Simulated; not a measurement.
**YZn (Pm-3m)**

Theory: DFT PBE, scalar-relativistic, plane waves, PAW.

Settings: cutoff 420 eV, Γ-centred mesh 12×12×12 on the computed 2-atom cell, Gaussian smearing of 0.10 eV; no spin polarisation.

The structure is relaxed at this level of theory with its symmetry kept. Whether it is the stable form of this composition wasn't checked.

The structure is cubic, space group Pm-3m (No. 221). The conventional cell has a = 3.579 Å, b = 3.579 Å, c = 3.579 Å, α = 90.00°, β = 90.00°, γ = 90.00°. Around Y (site symmetry m-3m) lie 8 Zn at 3.10 Å. Zn (site symmetry m-3m) has 8 Y at 3.10 Å as nearest neighbours.

| Item | Value |
| --- | --- |
| Volume per atom | 22.92 Å³ |
| Formation energy from the elements' standard states (uncorrected) | -0.367 eV/atom |
| Kohn–Sham band gap | none (metal) |
| Density of states at the Fermi level | 2.95 states/eV per cell |
| Löwdin character within 0.5 eV of the Fermi level | Y 4d 77 %, unprojected 18 % |
| Bulk modulus | 60 GPa |
| Its pressure derivative | 4.0 |
| Bader charges (e) | Y (1 in the cell) 1.33, Zn (1 in the cell) -1.33 |

Cost: 11 of the runs behind this (inputs of 2 atoms) took 2.8 to 18 s of wall time each (median 3.8 s), on one thread of Arm Neoverse V1 (where recorded). Some hosts were shared, so the times are rough. The program was a development build.
